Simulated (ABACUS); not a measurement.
Runs of ABACUS 3.10.1 on MnS. Symmetry: Fm-3m, No. 225, cubic system. Conventional cell: a = 5.209 Å, b = 5.209 Å, c = 5.209 Å, α = 90.00°, β = 90.00°, γ = 90.00°. Mn (site symmetry m-3m) has 6 S at 2.60 Å as nearest neighbours. S (site symmetry m-3m) has 6 Mn at 2.60 Å as nearest neighbours. 

```csv
task,level,potentials or basis,cell,k mesh,cutoff (eV),threshold of the eigensolver,path,points for each segment of the path,SCF threshold on the density,eigensolver,gap on the mesh (eV),pressure (GPa),moment (μB),relaxed volume (Å³/atom)
single point,r2SCAN,"SG15 ONCV 1.2 PBE, DZP LCAO (the cutoffs set its grid)",as given,7 × 7 × 7,1361,-,-,-,1e-07,genelpa,0.29,2.6,5.00,-
single point,PBE,"PseudoDojo NC SR 0.4.1 PBE standard, plane waves",as given,9 × 9 × 9,1320,-,-,-,1e-08,dav,none,-2.0,4.77,-
relaxation of cell and atoms,r2SCAN,"SG15 ONCV 1.2 PBE, DZP LCAO (the cutoffs set its grid)",relaxed,7 × 7 × 7,1361,-,-,-,1e-07,genelpa,0.48,0.0,5.00,18.17
single point,RPBE,"GBRV ultrasoft 1.5 PBE, plane waves",as given,7 × 7 × 7,544,-,-,-,1e-08,dav,none,-0.2,(a),-
relaxation of cell and atoms,HCTH407,"SG15 ONCV 1.2 PBE, plane waves",relaxed,7 × 7 × 7,1320,-,-,-,1e-08,dav,none,0.0,(c),18.59
single point,LDA,"PseudoDojo NC SR 0.4.1 LDA stringent, plane waves",as given,7 × 7 × 7,1782,-,-,-,1e-08,dav,none,-12.2,4.53,-
relaxation of cell and atoms,LDA,"PseudoDojo NC SR 0.4.1 LDA stringent, plane waves",relaxed,7 × 7 × 7,1782,-,-,-,1e-08,dav,none,0.0,3.26,13.42
single point,HCTH407,"SG15 ONCV 1.2 PBE, plane waves",as given,7 × 7 × 7,1320,-,-,-,1e-08,dav,none,(b),4.93,-
```

Alike in all rows: spin collinear, ferromagnetic start; smearing fermi-dirac 0.05 eV.

Problem. Estimate the missing entries.

Solution. (a) 4.73; (b) 3.5; (c) 4.97.

Caveats: a cell with one magnetic atom can't hold antiferromagnetic order, which such compounds often take; semilocal functionals often make such compounds metallic where correlation or magnetic order opens a gap, which also shifts bond lengths (some runs); the potentials were made for another functional, which shifts forces and pressure (some runs); the atomic orbitals were generated for these runs and aren't a published set (some runs); an odd mesh through Γ misses points on the zone boundary, where band edges often lie (some runs); the basis of atomic orbitals isn't converged, which shifts pressures, moduli and gaps (some runs); the volume moved by over 15 % (some runs).

A gap of «none» marks a metal or a gap under the smearing width.

Not every run made on this cell is shown here.

Run times: 8 timed runs behind this (inputs of 2 atoms) took 19 s to 3.3 min of wall time each (median 52 s), on 4 MPI ranks of various Intel Xeon processors. Among them: PBE single point, 19 s; RPBE band structure, 24 s; LDA band structure, 30 s; HCTH407 cell relaxation, 74 s; LDA cell relaxation, 2.4 min; r2SCAN cell relaxation, 3.3 min. The times give a sense of scale, and aren't a controlled comparison. The hosts were shared with other jobs, which can slow a run.
